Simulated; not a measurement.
Crystal: SrAlGe.

```
CELL_PARAMETERS angstrom
4.29652 0.00000 0.00000
-2.14826 3.72090 0.00000
0.00000 0.00000 4.77902
ATOMIC_POSITIONS crystal
Sr 0.00000 0.00000 0.00000
Ge 0.33333 0.66667 0.50000
Al 0.66667 0.33333 0.50000
```

The cell comes from a database or a generator and needn't be the stable form of this composition.

```yaml
Program: an electronic-structure code
Task: single point
Functional: PBE
Potentials_or_basis: built-in PAW
Cutoff: "420 eV (not typed: the program's choice for these potentials)"
k_mesh: 7 × 7 × 6
Occupations: fermi-dirac, width 0.05 eV
Spin: no spin polarisation
```

On this cell: pressure 0.8 GPa; largest force under 0.003 eV/Å; band gap on the k mesh none (metal or under the smearing width).

The same run follows on a disturbed copy (atoms moved at random, drawn with an rms of 0.05 Å):

```
Sr Ge Al
1.0
     4.29652    0.00000    0.00000
    -2.14826    3.72090    0.00000
     0.00000    0.00000    4.77902
Sr Ge Al
1 1 1
Direct
  0.00097 0.99368 0.99953
  0.33007 0.67046 0.50729
  0.65324 0.31870 0.50009
```

Problem. What does the disturbed cell give?

Solution. The energy (extrapolated to zero smearing) moves by +8.5 meV/atom; pressure 0.9 GPa; largest force 0.677 eV/Å; band gap on the k mesh none (metal or under the smearing width).

Forces on the atoms (eV/Å):
```
Sr  -0.118 -0.004  0.068
Ge   0.019 -0.665 -0.035
Al   0.099  0.669 -0.033
```

Stress tensor (GPa, compression positive):
```
 0.20  0.09 -0.02
 0.09  2.34 -0.03
-0.02 -0.03  0.18
```

Of two timed runs behind this (PBE single point; inputs of 3 atoms), the shorter took 3.1 s of wall time and the longer 15 s, on 2 threads of Intel Xeon at 2.7 GHz. Launch command: `dft run input.yaml --threads 2 --pin off --max-ram 5120MiB --backend cpu --events-out ev --progress --plain --runs-dir out`. The hosts were shared, and the program was a development build.
